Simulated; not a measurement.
## Stress against strain in Ca$_{2}$AsI

```xyz
4
Lattice="2.1985 1.2693 7.4300 -2.1985 1.2693 7.4300 0.0000 -2.5386 7.4300" Properties=species:S:1:pos:R:3 pbc="T T T"
Ca    0.0000    0.0000    5.1557
Ca    0.0000    0.0000   17.1343
As    0.0000    0.0000   11.1450
I     0.0000    0.0000    0.0000
```

Atoms are numbered in the order listed.

The cell is COD entry 1538039, as deposited and not checked against the literature; nothing was relaxed.

No spin–orbit coupling, which matters for the heavy atoms here.

Level of theory: DFT, PBEsol, all-electron LAPW, scalar-relativistic.

Sampling and basis: a Γ-centred 7×7×7 k mesh, Fermi–Dirac smearing of 0.03 eV, basis error target 1 meV/atom, no spin polarisation.

The strain is applied along the Cartesian axes of the cell as listed (the other components stay zero). Fractional coordinates are held (clamped ions).

σ is the change of stress from the unstrained cell, whose pressure is -1.42 GPa (positive in compression); in σ tension is positive, so slopes are stress–strain coefficients at that pressure.

Only quantities that a quadratic follows smoothly over the whole series are listed; rougher ones are left out.

| εxx = εyy | σzz (GPa) | σxx (GPa) |
| --- | --- | --- |
| -0.0200 | -0.86 | -1.82 |
| 0.0000 | 0.00 | 0.00 |
| 0.0100 | 0.36 | 0.79 |
| 0.0200 | 0.67 | 1.52 |

Question: Fit the series and read off the stiffness at zero strain.

Answer: Least-squares fits y = p0 + p1 x + p2 x² to the rows give σzz (GPa): p1 = 38.3, p2 = -240; σxx (GPa): p1 = 83.4, p2 = -370. So C13 + C23 = 38 GPa and C11 + C12 = 83 GPa, for these axes.

Question: One run, at εxx = εyy = -0.0100, is withheld. Predict its row.

Answer: The fits give -0.41, -0.87; the run gave -0.40, -0.87.

Timing: 5 timed runs behind this (inputs of 4 atoms) took 54 to 74 s of wall time each (median 56 s), on one thread of Arm Neoverse V1. Launch command: `dft run input.yaml --threads 1 --pin off --max-ram 4096MiB --backend cpu --events-out ev --progress --plain --runs-dir out`. The hosts were shared, and the program was a development build.
